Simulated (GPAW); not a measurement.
# TaS2 (P-3m1) in GPAW: further runs, part 2 of 2

GPAW 26.7.0. The steps go on from the part before.

**3. Relaxation of cell and atoms, RPBE+D3**

Input file run.py:

```python
from ase.calculators.mixing import SumCalculator
from ase.filters import FrechetCellFilter
from ase.io import read, write
from ase.optimize import BFGS
from dftd3.ase import DFTD3
from gpaw import GPAW, PW

atoms = read('TaS2.cif')

calc = GPAW(mode=PW(600),
            xc='RPBE',
            kpts={'size': (7, 7, 4), 'gamma': True},
            occupations={'name': 'fermi-dirac', 'width': 0.05},
            nbands=25,
            convergence={'density': 1e-05, 'energy': 1e-05},
            maxiter=150,
            txt='gpaw.txt')
atoms.calc = SumCalculator([calc, DFTD3(method='rpbe', damping='d3zero')])
opt = BFGS(FrechetCellFilter(atoms), trajectory='relax.traj', logfile='-')
done = opt.run(fmax=0.01, steps=100)
calc.write('gs.gpw')
write('result.traj', atoms)
print('Converged:', done)
print('Cell:', atoms.cell.cellpar().round(4))
print('Volume:', round(atoms.get_volume(), 4))
print(atoms.get_scaled_positions().round(5))
```

Input file TaS2.cif:

```cif
data_TaS2
_cell_length_a 3.35000000
_cell_length_b 3.35000000
_cell_length_c 5.86000000
_cell_angle_alpha 90.00000000
_cell_angle_beta 90.00000000
_cell_angle_gamma 120.00000000
_space_group_name_H-M_alt 'P-3m1'
_space_group_name_Hall '-P 3 2"'
_space_group_IT_number 164
loop_
_space_group_symop_operation_xyz
'x,y,z'
'-x,-y,-z'
'-y,x-y,z'
'y,-x+y,-z'
'-x+y,-x,z'
'x-y,x,-z'
'y,x,-z'
'-y,-x,z'
'x-y,-y,-z'
'-x+y,y,z'
'-x,-x+y,-z'
'x,x-y,z'
loop_
_atom_site_label
_atom_site_type_symbol
_atom_site_symmetry_multiplicity
_atom_site_Wyckoff_symbol
_atom_site_fract_x
_atom_site_fract_y
_atom_site_fract_z
_atom_site_occupancy
Ta1 Ta 1 a 0.0000000000 0.0000000000 0.0000000000 1
S1 S 2 d 0.6666666667 0.3333333333 0.7500000000 1
```

Potentials or basis: the program's PAW data sets (release 1.2.1) made for this functional, pw.

The run is started by

```console
$ OMP_NUM_THREADS=1 python run.py
```

Hardware: 1 thread of Intel Xeon 6975P-C (Granite Rapids), shared host.

It converged, with:

```yaml
Free_energy: -21.1803 eV
Relaxed_volume: 19.43 Å³/atom
Relaxed_cell: a = 3.376 Å, b = 3.376 Å, c = 5.906 Å, α = 90.00°, β = 90.00°, γ = 120.00°
Space_group_after_relaxing_to_0.05_Å: P-3m1 (No. 164)
Energy_gained_by_relaxing: 40.4 meV/atom
Ionic_steps: 14
Pressure_after_relaxing: 0.0 GPa
Band_gap_on_the_k_mesh: none (metal or under the smearing width)
Dispersion_energy_per_atom: -0.418 eV
```

Forces on the atoms (eV/Å):
```
Ta   0.000  0.000  0.000
S    0.000  0.000 -0.002
S    0.000  0.000  0.002
```

The path:
```csv
step,energy change (eV),largest force (eV/Å),pressure (GPa),volume (Å³)
1,0.0000,1.4179,8.86,56.95
2,-0.0823,0.7896,4.62,57.81
3,-0.1201,0.0748,-0.01,58.84
4,-0.1204,0.0319,-0.25,58.87
5,-0.1206,0.0149,-0.31,58.85
6,-0.1210,0.0139,-0.32,58.72
7,-0.1212,0.0154,-0.19,58.58
8,-0.1213,0.0024,-0.04,58.48
9,-0.1213,0.0062,0.02,58.45
10,-0.1213,0.0154,0.08,58.42
11,-0.1213,0.0233,0.13,58.37
12,-0.1213,0.0223,0.13,58.31
13,-0.1213,0.0107,0.06,58.28
14,-0.1213,0.0022,0.01,58.29
```

Final structure:
```
CELL_PARAMETERS angstrom
3.37592 0.00000 0.00000
-1.68796 2.92363 0.00000
0.00000 0.00000 5.90558
ATOMIC_POSITIONS crystal
Ta 0.00000 0.00000 0.00000
S 0.66667 0.33333 0.73977
S 0.33333 0.66667 0.26023
```

Levels at points of the mesh, in eV from the Fermi level:
```csv
k point,band 10,band 11,band 12,band 13,band 14,band 15
"(0.00, 0.00, 0.00)",-1.29,-0.75,-0.75,0.08,0.13,0.13
"(0.00, 0.00, 0.50)",-3.62,-0.93,-0.93,0.10,0.10,1.00
```

Caveat: the real-space grid changes only in steps as the cell moves. The run has no spin-orbit coupling, so splittings on Ta are missing.

**4. Electron localisation function, revTPSS**

Input file run.py:

```python
from ase.dft.bandgap import bandgap
from ase.io import read, write
from ase.units import Bohr, GPa
from gpaw import GPAW, PW
from gpaw.elf import elf_from_dft_calculation

atoms = read('POSCAR')

calc = GPAW(mode=PW(510),
            xc='MGGA_X_REVTPSS+MGGA_C_REVTPSS',
            kpts={'size': (5, 5, 3), 'gamma': True},
            occupations={'name': 'fermi-dirac', 'width': 0.01},
            setups={'Ta': '5'},
            nbands=-13,
            convergence={'density': 1e-05, 'energy': 1e-05},
            eigensolver='davidson',
            maxiter=150,
            txt='gpaw.txt')
atoms.calc = calc
energy = atoms.get_potential_energy()
forces = atoms.get_forces()
stress = atoms.get_stress()
calc.write('gs.gpw')
write('result.traj', atoms)
print(f'Energy: {energy:.6f} eV')
print('Forces (eV/A):')
print(forces.round(4))
print('Stress (GPa):', (stress / GPa).round(3))
print('Fermi level:', round(calc.get_fermi_level(), 4), 'eV')
print(f'Gap: {bandgap(calc)[0]:.4f} eV, direct: {bandgap(calc, direct=True)[0]:.4f} eV')

# fields on the real-space grid
write('density.cube', atoms, data=calc.get_pseudo_density() * Bohr**3)
write('potential.cube', atoms, data=calc.get_electrostatic_potential())
write('elf.cube', atoms, data=elf_from_dft_calculation(calc).data)
```

Input file POSCAR:

```
TaS2
1.0
    3.3500000000      0.0000000000      0.0000000000
   -1.6750000000      2.9011851027      0.0000000000
    0.0000000000      0.0000000000      5.8600000000
Ta S
1 2
Direct
    0.0000000000      0.0000000000      0.0000000000
    0.6666666667      0.3333333333      0.7500000000
    0.3333333333      0.6666666667      0.2500000000
```

Potentials or basis: GPAW PAW data sets (gpaw-data 1.2.1), other valence, pw.

The run is started by

```console
$ OMP_NUM_THREADS=1 python run.py
```

It converged, with:

```
Free energy            : 27.5849 eV
Pressure               : 9.7 GPa
Largest force          : 1.511 eV/Å
Band gap on the k mesh : none (metal or under the smearing width)
```

Forces in eV/Å, atoms in the order of the input:
```
Ta   0.000  0.000  0.000
S    0.000  0.000 -1.511
S    0.000  0.000  1.511
```

Stress tensor (GPa, compression positive):
```
 7.83  0.00  0.00
 0.00  7.83  0.00
 0.00  0.00 13.58
```

Levels at points of the mesh, in eV from the Fermi level:
| k point | band 6 | band 7 | band 8 | band 9 | band 10 | band 11 |
| --- | --- | --- | --- | --- | --- | --- |
| (0.00, 0.00, 0.00) | -1.33 | -0.75 | -0.75 | 0.03 | 0.03 | 0.31 |

Caveat: the k mesh is coarse (spacing up to 0.43 Å⁻¹), so the values aren't converged; the cutoff is short for stress and forces, so pressures can be off by a GPa or more; the PAW data sets were made with another functional, which shifts forces and pressure a little; this functional lacks dispersion, which binds the layers, so the pressure and a relaxed spacing across them are unreliable. The run has no spin-orbit coupling, so splittings on Ta are missing.

**5. The runs side by side**

```csv
task,level,potentials or basis,cell,k mesh,cutoff (eV),smearing,optimizer,fmax,max steps,eigensolver,data set,mesh quality,gap on the mesh (eV),pressure (GPa),relaxed volume (Å³/atom),largest force (eV/Å)
relaxation of cell and atoms,revPBE+D3,"the program's PAW data sets (release 1.2.1) made for this functional, pw",relaxed,7 × 7 × 4,600,fermi-dirac 0.05 eV,FIRE,0.02 eV/Å,60,-,-,not flagged,none,0.0,19.10,0.01
relaxation of cell and atoms,RPBE+D3,"the program's PAW data sets (release 1.2.1) made for this functional, pw",relaxed,7 × 7 × 4,600,fermi-dirac 0.05 eV,BFGS,0.01 eV/Å,100,-,-,not flagged,none,0.0,19.43,-
electron localisation function,revTPSS,"GPAW PAW data sets (gpaw-data 1.2.1), other valence, pw",as given,5 × 5 × 3,510,fermi-dirac 0.01 eV,-,-,-,davidson,Ta 5,coarse,none,9.7,-,1.51
```

Alike in all rows: no spin polarisation.

Caveats: some runs use coarse meshes; the real-space grid changes only in steps as the cell moves (some runs); the cutoff is short for stress and forces, so pressures can be off by a GPa or more (some runs); the PAW data sets were made with another functional, which shifts forces and pressure a little (some runs); this functional lacks dispersion, which binds the layers, so the pressure and a relaxed spacing across them are unreliable (some runs).

Absolute energies hang on the potentials; compare differences alone.
